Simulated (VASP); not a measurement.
## Sn3Se: equation of state with PBEsol

The system is Sn3Se.

```xyz
4
Lattice="0.0000 3.7331 3.7331 3.7331 0.0000 3.7331 3.7331 3.7331 0.0000" Properties=species:S:1:pos:R:3 pbc="T T T"
Sn    3.7331    3.7331    3.7331
Sn    5.5997    5.5997    5.5997
Sn    1.8666    1.8666    1.8666
Se    0.0000    0.0000    0.0000
```

The cell comes from a database or a generator and needn't be the stable form of this composition.

```json
{
  "Program": "VASP 6.6.1",
  "Task": "equation of state",
  "Functional": "PBEsol",
  "Potentials or basis": "VASP PAW PBE potentials, release 64 (Sn_d, Se)",
  "Cutoff": "520 eV",
  "k mesh": "6 × 6 × 6",
  "Occupations": "fermi-dirac, width 0.05 eV",
  "Spin": "no spin polarisation",
  "Ladder": "free",
  "Further INCAR settings": "ALGO = Normal; EDIFF = 1e-07; NBANDS = 32"
}
```

```json
{
 "Equilibrium volume": "24.45 Å³/atom (rough: see the caveat)",
 "Bulk modulus": "59 GPa (rough)"
}
```

Energy against volume, from the lowest point:
```
volume (Å³/atom)  energy (meV/atom)
          24.452               0.00
          24.973               2.01
          25.493               7.62
          26.013              16.42
          26.533              28.00
          27.054              42.06
          27.574              58.29
```

All runs of the series together: 3.1 min on 1 thread of Intel(R) Xeon(R) Platinum 8559C (Emerald Rapids), on a shared host.

Caveat: the minimum lies near or beyond the end of the volumes run; the PAW data sets were made with another functional, which shifts forces and pressure a little.
